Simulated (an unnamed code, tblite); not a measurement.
MgSiP2: GFN1-xTB, run from Python

These are simulated results from tblite 0.8.0, not measurements. The cell began as a measured structure and was relaxed with r2SCAN in plane waves (unnamed code). All runs are without spin polarisation.

Space group I-42d (No. 122), tetragonal; a = 5.720 Å, c = 10.201 Å in the conventional setting, 20.86 Å³ an atom. Around Mg lie 4 P at 2.54 Å; around Si lie 4 P at 2.25 Å; around P lie 2 Si at 2.25 Å and 2 Mg at 2.54 Å.

tblite solves periodic systems at the zone centre alone, so the script builds a cluster of 2×2×1 conventional cells (64 atoms), which folds in a coarse mesh of k points.

run.py reads:

```python
import json
from ase import Atoms
from ase.build import make_supercell
from ase.units import Bohr, GPa, Hartree
from tblite.interface import Calculator

atoms = Atoms(['Mg', 'Mg', 'Si', 'Si', 'P', 'P', 'P', 'P'],
              cell=[[-2.85991747, 2.85991747, 5.10046395], [2.85991747, -2.85991747, 5.10046395], [2.85991747, 2.85991747, -5.10046395]],
              scaled_positions=[[0.5, 0.5, 0.0], [0.25, 0.75, 0.5], [0.0, 0.0, 0.0], [0.75, 0.25, 0.5], [0.375, 0.332314026, 0.457314026], [0.667685974, 0.125, 1.042685974], [0.875, 0.917685974, 0.542685974], [0.082314026, 0.625, -0.042685974]],
              pbc=True)
cluster = make_supercell(atoms, [[0, 2, 2], [2, 0, 2], [1, 1, 0]])
calc = Calculator('GFN1-xTB', cluster.numbers, cluster.positions / Bohr, lattice=cluster.cell[:] / Bohr, periodic=cluster.pbc)
calc.set('temperature', 0.02 / Hartree)
calc.set('max-iter', 150)
res = calc.singlepoint()
levels = res.get('orbital-energies') * Hartree
nv = round(res.get('orbital-occupations').sum() / 2)
cells = len(cluster) // len(atoms)
out = {'energy_per_cell': res.get('energy') * Hartree / cells, 'homo': levels[nv - 1], 'lumo': levels[nv],
       'stress': (-res.get('virial') * Hartree / cluster.get_volume() / GPa).tolist(), 'charges': res.get('charges')[:len(atoms)].tolist(), 'electrons': 2 * nv / cells}
json.dump(out, open('results.json', 'w'))
for key, value in out.items():
    print(key, value)
```

Command: `python run.py`.

Output:

```
------------------------------------------------------------
  cycle        total energy    energy error   density error
------------------------------------------------------------
      1     -125.8951939757  -1.2608928E+02   6.8625520E-01
      2     -126.0826484536  -1.8745448E-01   3.5517468E-01
      3     -125.4167331832   6.6591527E-01   3.6647596E-01
      4     -127.4317961086  -2.0150629E+00   4.0714234E-02
      5     -127.4458573161  -1.4061207E-02   4.2292769E-03
      6     -127.4461404770  -2.8316096E-04   2.4665698E-03
      7     -127.4461954068  -5.4929741E-05   1.4826688E-03
      8     -127.4462293206  -3.3913896E-05   4.4717947E-04
      9     -127.4462386968  -9.3761384E-06   5.0370385E-05
     10     -127.4462387415  -4.4749655E-08   1.2074007E-05
------------------------------------------------------------

energy_per_cell -433.4985999686977
homo -9.740469466362978
lumo -7.733038051792687
stress [[-0.4010514151005089, -8.543016659011377e-07, -5.7255874966314345e-06], [-8.543016657164047e-07, -0.40105548477111524, -5.3860186892176935e-06], [-5.725587497197967e-06, -5.386018689213396e-06, 0.08869484220810667]]
charges [0.2744769563996835, 0.2744739958156862, 0.021128225662348954, 0.0211221135041898, -0.14775999112724583, -0.14781934819519996, -0.14777837694126078, -0.14777494636705774]
electrons 32.0
```

The cycle table is in hartree for the whole cluster, and the lines after it are in eV (the energy for one cell). The printed stress is in GPa and positive in compression, and the pressure is its mean diagonal.

GFN1-xTB gives a gap of 2.01 eV. On the same cell, plane-wave PBE (unnamed code, 6×6×6 k points and the special points) gives a gap of 1.35 eV and r2SCAN a gap of 1.62 eV; on shared hosts these took about 17 and 34 core-seconds on the 8-atom cell. Semilocal gaps usually lie below measured ones. xTB was fitted to molecules, so gaps, charges and pressures of solids can be far off, and the gap also depends on the size of the cluster.

The same script was run on cells scaled at fixed shape and fractional coordinates:

```json
{"volume (Å³/atom)": "18.36", "energy (meV/atom)": "94.8", "pressure (GPa, positive in compression)": "14.06", "gap (eV)": "2.55"}
{"volume (Å³/atom)": "19.61", "energy (meV/atom)": "19.8", "pressure (GPa, positive in compression)": "5.65", "gap (eV)": "2.26"}
{"volume (Å³/atom)": "20.86", "energy (meV/atom)": "0.0", "pressure (GPa, positive in compression)": "-0.24", "gap (eV)": "2.01"}
{"volume (Å³/atom)": "22.11", "energy (meV/atom)": "19.1", "pressure (GPa, positive in compression)": "-4.41", "gap (eV)": "1.67"}
{"volume (Å³/atom)": "23.36", "energy (meV/atom)": "65.8", "pressure (GPa, positive in compression)": "-7.39", "gap (eV)": "1.12"}
```

A Birch-Murnaghan fit puts the minimum at 20.80 Å³/atom, 0.3 % below the given cell, with a bulk modulus of 83.4 GPa at fixed shape.

xTB was fitted mostly to molecules, and a small cluster samples few k points, so gaps, pressures and kinks along a curve can be far from a solid's.
